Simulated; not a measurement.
# Zn: the effect of functional

The system is Zn.

```xyz
2
Lattice="2.6700 0.0000 0.0000 -1.3350 2.3123 0.0000 0.0000 0.0000 4.9660" Properties=species:S:1:pos:R:3 pbc="T T T"
Zn    1.3350    0.7708    3.7245
Zn    0.0000    1.5415    1.2415
```

Alike in all runs:

| Quantity | Value |
| --- | --- |
| Program | unnamed code |
| Task | band structure |
| Potentials or basis | all-electron LAPW, scalar-relativistic |
| Cutoff | 264 eV (chosen from the basis error) |
| Basis error allowed | 0.001 eV/atom |
| k mesh | 11 × 11 × 6 |
| Occupations | fermi-dirac, width 0.05 eV |
| Spin | no spin polarisation |

```csv
functional,pressure (GPa)
PBEsol,?
LDA,-9.1
r2SCAN,-4.7
PBE,-0.7
```

Problem. What does the run with functional PBEsol give?

Solution. Pressure -5.6 GPa.

Run times: 4 timed runs behind this (inputs of 2 atoms) took 18 to 21 s of wall time each, on one thread of Arm Neoverse V2. The hosts were shared, and the program was a development build.
